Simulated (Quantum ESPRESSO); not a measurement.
A run of Quantum ESPRESSO 7.5 is set up as follows.

pw.in

```
&CONTROL
  calculation = 'scf'
  prefix = 'pwscf'
  outdir = './tmp'
  pseudo_dir = './pseudo'
  tprnfor = .true.
  tstress = .true.
  disk_io = 'nowf'
/
&SYSTEM
  ibrav = 0
  nat = 2
  ntyp = 2
  ecutwfc = 55
  ecutrho = 440
  nbnd = 17
  occupations = 'smearing'
  smearing = 'fd'
  degauss = 0.00367493
/
&ELECTRONS
  conv_thr = 4d-10
  electron_maxstep = 120
  mixing_beta = 0.5
/
ATOMIC_SPECIES
Bi   208.9804 Bi_pbe_v1.uspp.F.UPF
O     15.9990 O.pbe-n-kjpaw_psl.0.1.UPF
CELL_PARAMETERS angstrom
   1.9998985427    1.1546419620    3.1223286876
  -1.9998985427    1.1546419620    3.1223286876
   0.0000000000   -2.3092839240    3.1223286876
ATOMIC_POSITIONS crystal
Bi     0.0127520000    0.0134100000   -0.0038350000
O      0.2699080000    0.2734030000    0.2604060000
K_POINTS automatic
8 8 8 0 0 0
```

Potentials or basis: SSSP 1.3 efficiency PBE.

Launch:

```console
$ OMP_NUM_THREADS=1 pw.x -in pw.in > pw.out
```

Question: What does it give for the pressure?

Answer: 0.2 GPa.

Question: What does it give for the band gap on the k mesh?

Answer: None (metal or under the smearing width).

Stress tensor (GPa, compression positive):
```
 0.12 -0.04 -0.05
-0.04  0.31 -0.11
-0.05 -0.11  0.19
```

Caveat: spin-orbit coupling is left out, which moves the levels of the heavy elements; an odd number of electrons without spin polarisation forces a metal; a magnetic or distorted state may lie lower.

Cost: a run of the PBE single point behind this (2 atoms in its input) needed 2.6 min of wall time on one thread of Arm Neoverse V2. The host was shared with other jobs.
